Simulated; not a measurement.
Two inputs for CaF2 with Be replacing Ca

This input was run with an electronic-structure code:

```yaml
crystal:
  lattice:
    - [0.0, 5.462, 5.462]
    - [5.462, 0.0, 5.462]
    - [5.462, 5.462, 0.0]
  atoms:
    - { symbol: Be, position: [0.0, 0.0, 0.0] }
    - { symbol: Ca, position: [0.0, 0.0, 0.5] }
    - { symbol: Ca, position: [0.0, 0.5, 0.0] }
    - { symbol: Ca, position: [0.0, 0.5, 0.5] }
    - { symbol: Ca, position: [0.5, 0.0, 0.0] }
    - { symbol: Ca, position: [0.5, 0.0, 0.5] }
    - { symbol: Ca, position: [0.5, 0.5, 0.0] }
    - { symbol: Ca, position: [0.5, 0.5, 0.5] }
    - { symbol: F, position: [0.125, 0.125, 0.125] }
    - { symbol: F, position: [0.125, 0.125, 0.625] }
    - { symbol: F, position: [0.125, 0.625, 0.125] }
    - { symbol: F, position: [0.125, 0.625, 0.625] }
    - { symbol: F, position: [0.625, 0.125, 0.125] }
    - { symbol: F, position: [0.625, 0.125, 0.625] }
    - { symbol: F, position: [0.625, 0.625, 0.125] }
    - { symbol: F, position: [0.625, 0.625, 0.625] }
    - { symbol: F, position: [0.375, 0.375, 0.375] }
    - { symbol: F, position: [0.375, 0.375, 0.875] }
    - { symbol: F, position: [0.375, 0.875, 0.375] }
    - { symbol: F, position: [0.375, 0.875, 0.875] }
    - { symbol: F, position: [0.875, 0.375, 0.375] }
    - { symbol: F, position: [0.875, 0.375, 0.875] }
    - { symbol: F, position: [0.875, 0.875, 0.375] }
    - { symbol: F, position: [0.875, 0.875, 0.875] }
kpoints:
  mp_grid: { grid: [2, 2, 2] }
scf:
  occupations: { method: fermi_dirac, width: 0.01 }
  initial_density: { chi_scale: 0.3 }
hamiltonian:
  xc: pbe
  pseudopotentials: { kind: paw }
output:
  forces: true
  stress: true
  populations: true
  efg:
    quadrupole_moments_barn: { Be: 0.05288, Ca: -0.0408 }
    contact_densities: true
basis:
  xc_grid: 3
```

It converged. Of its output the block on the nuclei alone is shown, without the SCF iterations, energies, forces and stress (one atom of each set):

```
--- PAW observables at the nuclei: V_zz in 10²¹ V/m², potentials from the cell's mean, atoms counted from 1 ---
  atom   1  Be V_zz =    -0.000000   η = 0.0000   by run symmetry: forbidden   C_q = -0.0000 MHz
            electrostatic potential = -233.530693 V   contact ρ = 237.083604 e/Å³
  atom   2  Ca V_zz =    +0.154444   η = 0.5206   by run symmetry: allowed   C_q = -0.1524 MHz
            electrostatic potential = -2213.502615 V   contact ρ = 41252.405797 e/Å³
  atom   8  Ca V_zz =    +0.000000   η = 0.0000   by run symmetry: forbidden   C_q = -0.0000 MHz
            electrostatic potential = -2213.498128 V   contact ρ = 41252.390689 e/Å³
  atom   9  F  V_zz =    +4.055125   η = 0.0000   by run symmetry: allowed
            electrostatic potential = -737.113337 V   contact ρ = 3127.117967 e/Å³
  atom  12  F  V_zz =    +0.135337   η = 0.0000   by run symmetry: allowed
            electrostatic potential = -737.280811 V   contact ρ = 3126.483629 e/Å³
```

(1) Can these gradients be trusted, and how do they compare with a run on standard settings?

Results:

(1) They agree with the standard run. Against the standard input the change is `basis.xc_grid`: not typed → 3; `scf.initial_density.chi_scale`: not typed → 0.3; `kpoints.mp_grid.grid`: [3, 3, 3] → [2, 2, 2]. A site carries the number of its first atom; V_zz in 10²¹ V/m².

```json
{"site": "Be", "V_zz standard": "0.00", "η standard": "–", "V_zz here": "0.00", "η here": "–"}
{"site": "Ca2", "V_zz standard": "0.15", "η standard": "0.52", "V_zz here": "0.15", "η here": "0.52"}
{"site": "F9", "V_zz standard": "4.05", "η standard": "0.00", "V_zz here": "4.06", "η here": "0.00"}
{"site": "F12", "V_zz standard": "0.14", "η standard": "0.00", "V_zz here": "0.14", "η here": "0.00"}
```

No V_zz moves by more than 0.01. Other sites without a gradient aren't listed. SCF iterations: 9 and 15. In the changed run the k-mesh is coarser than the standard one, yet the gradients stay close to the reference.

On the reference run: The defect repeats with the cell of 24 atoms, so it feels its images: sites between two images don't show the values beside a lone defect, and zeros or small values of η there can come from the images' arrangement. The neighbours have not yet relaxed around the defect (largest force 0.99 eV/Å), so a real crystal will differ.

Run times: of two timed runs behind this (inputs of 24 atoms), the shorter took 18 s of wall time and the longer 30 s, on one thread of Intel Xeon Platinum 8375C (Ice Lake). Launch command: `dft run input.yaml --threads 1 --pin off --max-ram 2560MiB --backend cpu --events-out ev --progress --plain --runs-dir out`. The hosts were shared, so the times are rough. The program was a development build.
